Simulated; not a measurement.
# ThAs: frozen-core PAW against all-electron methods

```
CELL_PARAMETERS angstrom
0.00000 2.98600 2.98600
2.98600 0.00000 2.98600
2.98600 2.98600 0.00000
ATOMIC_POSITIONS crystal
Th 0.00000 0.00000 0.00000
As 0.50000 0.50000 0.50000
```

Atom numbers follow the list: Th1, As2.

The cell is COD entry 9008741, as deposited and not checked against the literature; nothing was relaxed.

Spin–orbit coupling is left out, though it moves levels of the heavy atoms by tenths of an eV or more.

Methods: DFT, PBE, PAW with the program's default frozen-core files, scalar-relativistic; DFT, PBE, all-electron LAPW, scalar-relativistic.

For PAW: a Γ-centred 11×11×11 k mesh, Fermi–Dirac smearing of 0.08 eV, cutoff 420 eV, no spin polarisation. LAPW targets a basis error of 1 meV/atom. The runs share mesh, smearing and spin set-up. Plane-wave (PAW) pressures include the program's estimate of the Pulay term.

Stress and pressure are positive in compression.

Levels count from the Fermi level.

PAW results:

```
                      quantity     PAW
                pressure (GPa)    2.05
highest filled level at X (eV)  -1.559
  lowest empty level at X (eV)   1.713
highest filled level at U (eV)  -0.441
  lowest empty level at U (eV)   1.519
highest filled level at Γ (eV)  -1.567
  lowest empty level at Γ (eV)   0.163
```

**Question.** What does all-electron LAPW give for the same quantities?

**Answer.** 
| quantity | LAPW |
| --- | --- |
| pressure (GPa) | 2.10 |
| highest filled level at X (eV) | -1.559 |
| lowest empty level at X (eV) | 1.720 |
| highest filled level at U (eV) | -0.442 |
| lowest empty level at U (eV) | 1.524 |
| highest filled level at Γ (eV) | -1.567 |
| lowest empty level at Γ (eV) | 0.161 |

Of two timed runs behind this (inputs of 2 atoms), the shorter needed 13 s of wall time and the longer 18 s, on one thread (processor not recorded). The program was a development build.
